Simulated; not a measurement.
MgF₂ (P4_2/mnm) from a database structure: a zone-centre phonon calculation by perturbation theory (PBEsol). The cell was relaxed beforehand with PBEsol.

```yaml
crystal:
  lattice:
    - [4.6390675116, 0.0, 0.0]
    - [0.0, 4.6392826022, 0.0]
    - [0.0, 0.0, 3.0625088919]
  atoms:
    - { symbol: Mg, position: [0.5, 0.5, 0.5] }
    - { symbol: Mg, position: [0.0, 0.0, 0.0] }
    - { symbol: F, position: [0.8033260883, 0.1965319731, 0.5] }
    - { symbol: F, position: [0.1966739117, 0.8034680269, 0.5] }
    - { symbol: F, position: [0.3033260883, 0.3034680269, 0.0] }
    - { symbol: F, position: [0.6966739117, 0.6965319731, 0.0] }
kpoints:
  mp_grid: { grid: [4, 4, 8] }
hamiltonian:
  xc: pbesol
scf:
  occupations: { method: fixed }
phonons:
  method: dfpt
  dielectric: true
  qpoints: [[0, 0, 0]]
  rigid_motions: translations
```

Some lines of the output have been replaced by numbered gaps.
```
Pseudopotential: Mg, paw, valence charge 10, recommended cutoff 420 eV (normal)
Pseudopotential: F, paw, valence charge 7, recommended cutoff 420 eV (normal)
Functional definition: PBEsol
Crystal: 6 atoms, lattice volume = 65.911 Å³
Basis set: ecut = 420 eV, 1259 PW (Γ)
Bands: 30, of which v1, the nominal top of the filled ones, is band 24 counted from 1 (23 counted from 0)
Symmetry: 8 space group operations
k-points: 68 of 128 (irreducible under 1 space group operation, time reversal used)
Free energy (F): -7035.891860 eV
Fermi energy:    2.253855 eV
--- Per-component energies (eV) ---
  E_band       = -822.459227
  E_kinetic    = 984.001755
  E_local      = -5319.851920
  E_nonlocal   = 486.662095
  E_hartree    = 1913.783918
  E_xc         = -374.657779
  E_vxc        = -483.739007
  E_paw        = -1337.810504
  E_vpaw       = -317.108205
  E_ewald      = -3388.315170
  E_core_change = 0.287495
--- Phonons (Γ-DFPT): 6 representative perturbations + reference, on 68 of 128 k-points ---
  Γ frequencies (cm⁻¹): 0.00 0.00 0.00 84.93 198.79 233.97 234.07 286.08 286.10 286.14 394.85 396.56 402.21 402.24 417.13 443.37 443.42 499.90
  ε∞ (high-frequency dielectric tensor):
[1]
  ε⁰ (static dielectric tensor: ions relaxed, cell fixed):
        5.720156     0.000000     0.000000
        0.000000     5.721149     0.000000
        0.000000     0.000000     4.845696
  ε⁰ − ε∞ (ionic part):
[2]
  Born effective charges Z* (e; rows j = field, columns β = displacement):
    site 0:
         1.97822   -0.04513    0.00000
        -0.04503    1.97827    0.00000
         0.00000    0.00000    2.07460
    site 1:
         1.97822    0.04513    0.00000
         0.04503    1.97827    0.00000
         0.00000    0.00000    2.07460
    site 2:
        -0.98911    0.21340    0.00000
         0.21341   -0.98913    0.00000
         0.00000    0.00000   -1.03730
    site 3:
        -0.98911    0.21340    0.00000
         0.21341   -0.98913    0.00000
         0.00000    0.00000   -1.03730
    site 4:
        -0.98911   -0.21340    0.00000
        -0.21341   -0.98913    0.00000
         0.00000    0.00000   -1.03730
    site 5:
        -0.98911   -0.21340    0.00000
        -0.21341   -0.98913    0.00000
         0.00000    0.00000   -1.03730
  optical modes at Γ without the LO–TO term, one row a degenerate level:
      ω (cm⁻¹)  modes    IR ((D/Å)²/amu)
         84.93      1             0.0000
        198.79      1             0.0000
        233.97      1             3.7696
        234.07      1             3.7728
        286.08      1             0.0000
        286.10      1             0.0000
        286.14      1             0.0000
        394.85      1            13.3973
        396.56      1             0.0000
        402.21      1             1.2414
        402.24      1             1.2481
        417.13      1             0.0000
        443.37      1             7.3894
        443.42      1             7.3923
        499.90      1             0.0000
  optical modes at Γ + LO–TO along q̂ = [1.0000, 0.0000, 0.0000]:
      ω (cm⁻¹)  modes    IR ((D/Å)²/amu)
         84.93      1             0.0000
        198.79      1             0.0000
        233.97      1             3.7696
        285.17      1             0.6425
        286.08      1             0.0000
        286.10      1             0.0000
        286.14      1             0.0000
        394.85      1            13.3973
        396.56      1             0.0000
        402.24      1             1.2481
        407.82      1             0.0574
        417.13      1             0.0000
        443.37      1             7.3894
        499.90      1             0.0000
        603.00      1            11.7066
  optical modes at Γ + LO–TO along q̂ = [0.0000, 1.0000, 0.0000]:
      ω (cm⁻¹)  modes    IR ((D/Å)²/amu)
         84.93      1             0.0000
        198.79      1             0.0000
        234.07      1             3.7728
        285.05      1             0.6419
        286.08      1             0.0000
        286.10      1             0.0000
        286.14      1             0.0000
        394.85      1            13.3973
        396.56      1             0.0000
        402.21      1             1.2414
        407.87      1             0.0575
        417.13      1             0.0000
        443.42      1             7.3923
        499.90      1             0.0000
        602.98      1            11.7078
  optical modes at Γ + LO–TO along q̂ = [0.0000, 0.0000, 1.0000]:
      ω (cm⁻¹)  modes    IR ((D/Å)²/amu)
         84.93      1             0.0000
        198.79      1             0.0000
        233.97      1             3.7696
        234.07      1             3.7728
        286.08      1             0.0000
        286.10      1             0.0000
        286.14      1             0.0000
        396.56      1             0.0000
        402.21      1             1.2414
        402.24      1             1.2481
        417.13      1             0.0000
        443.37      1             7.3894
        443.42      1             7.3923
        499.90      1             0.0000
        604.86      1            13.3973
```

**Question.** Fill in the blanks. They hold ε∞ (with the ionic part, where printed).

**Answer.**
```
[1]
        2.026859     0.000000     0.000000
        0.000000     2.026868     0.000000
        0.000000     0.000000     2.064924
[2]
        3.693297     0.000000     0.000000
        0.000000     3.694281     0.000000
        0.000000     0.000000     2.780773
```

All optical modes at Γ are real, from 85 to 500 cm⁻¹ without the longitudinal term; this says nothing of other wave vectors. With the long-range field the highest mode reaches 605 cm⁻¹. The clamped-ion dielectric constant comes out as 2.03 along x and y, 2.06 along z. With the ions relaxed, ε⁰ is 5.7 along x and y, 4.8 along z. Born charges, averaged over directions: Mg +2.01, F -1.01 e.

Command: `dft run input.yaml --threads 4 --pin off --max-ram 5529MiB --backend cpu --events-out ev --progress --plain --runs-dir out`.

**Question.** What wall time did it need on 4 threads of Arm Neoverse V2, with other jobs on the host, load about 0.4 per core, and what peak of host memory did it reach?

**Answer.** About 33 s, with a peak of 0.76 GiB.

The values are computed, spin-unpolarised, and not measurements.
